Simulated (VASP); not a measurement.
Crystal: WO2.

```xyz
6
Lattice="4.8600 0.0000 0.0000 0.0000 4.8600 0.0000 0.0000 0.0000 2.7700" Properties=species:S:1:pos:R:3 pbc="T T T"
W     2.4300    2.4300    1.3850
W     0.0000    0.0000    0.0000
O     3.8880    0.9720    1.3850
O     3.4020    3.4020    0.0000
O     0.9720    3.8880    1.3850
O     1.4580    1.4580    0.0000
```

```yaml
Program: VASP 6.6.1
Task: single point
Functional: PBE
Potentials_or_basis: VASP PAW PBE potentials, release 64 (W_sv, O)
Cutoff: 520 eV
k_mesh: 6 × 6 × 10
Occupations: fermi-dirac, width 0.05 eV
Spin: no spin polarisation
```

On this cell: pressure 23.0 GPa; largest force 3.837 eV/Å; band gap on the k mesh none (metal or under the smearing width).

The same run follows on a disturbed copy (atoms moved at random, drawn with an rms of 0.05 Å):

```xyz
6
Lattice="4.8600 0.0000 0.0000 0.0000 4.8600 0.0000 0.0000 0.0000 2.7700" Properties=species:S:1:pos:R:3 pbc="T T T"
W     2.4380    2.4278    1.3807
W    -0.0119    0.0222    0.0146
O     3.8705    0.9980    1.4276
O     3.3940    3.3347    0.0343
O     0.9881    3.8711    1.3304
O     1.4507    1.4370   -0.0033
```

**Question.** What changes?

**Answer.** The energy (extrapolated to zero smearing) moves by +11.9 meV/atom; pressure 23.4 GPa; largest force 5.456 eV/Å; band gap on the k mesh none (metal or under the smearing width).

Forces on the atoms (eV/Å):
```
W   -1.665 -0.847  0.751
W    0.760 -0.890 -0.423
O   -2.458  2.173 -0.615
O    3.695  3.934 -0.800
O    2.022 -2.085  0.998
O   -2.355 -2.285  0.089
```

Stress tensor (GPa, compression positive):
```
20.95  1.10  1.24
 1.10 20.43 -4.61
 1.24 -4.61 28.82
```

Caveats: so large a pressure means that the cell lies far from this level's equilibrium, or that cutoff or potentials fall short (some runs); forces of over 1 eV/Å show positions far from the minimum, so gaps and moduli don't describe the material at rest (some runs).

Timing: of two timed runs behind this (PBE single point; inputs of 6 atoms), the shorter took 2.9 min of wall time and the longer 10 min, on one MPI rank of AMD EPYC 7R43 (Zen 3). Launch command: `mpirun -np 1 vasp_std > vasp.out`. The hosts were shared, so the times are rough.
